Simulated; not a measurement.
## Sr2CuO3: the effect of functional

The system is Sr2CuO3.

```
Sr Cu O
1.0
    -1.74250    1.95600    6.34400
     1.74250   -1.95600    6.34400
     1.74250    1.95600   -6.34400
Sr Cu O
2 1 3
Direct
  0.85240 0.35240 0.50000
  0.14760 0.64760 0.50000
  0.50000 0.00000 0.50000
  0.00000 0.00000 0.00000
  0.65400 0.15400 0.50000
  0.34600 0.84600 0.50000
```

Alike in all runs:

- Program: an electronic-structure code
- Task: band structure
- Potentials or basis: all-electron LAPW, scalar-relativistic
- Cutoff: 405 eV (chosen from the basis error)
- Basis error allowed: 0.002 eV/atom
- k mesh: 10 × 10 × 10
- Occupations: fermi-dirac, width 0.05 eV
- Spin: no spin polarisation

```tsv
functional	pressure (GPa)	largest force (eV/Å)
PBEsol	?	?
LDA	-6.2	0.18
r2SCAN	0.1	0.13
```

Task: What does the run with functional PBEsol give?

Result: Pressure -2.1 GPa; largest force 0.16 eV/Å.

Caveats: an odd number of electrons without spin polarisation forces a metal; a magnetic or distorted state may lie lower; the run has no spin polarisation.

Wall times with 6 atoms in the input: PBEsol band structure, 3.6 min; LDA band structure, 3.6 min; r2SCAN band structure, 3.9 min. They ran on 4 threads of Intel Xeon at 2.5 GHz (Skylake/Cascade Lake). Each time covers all that its run computed. The hosts were shared, so the times are rough. The program was a development build.
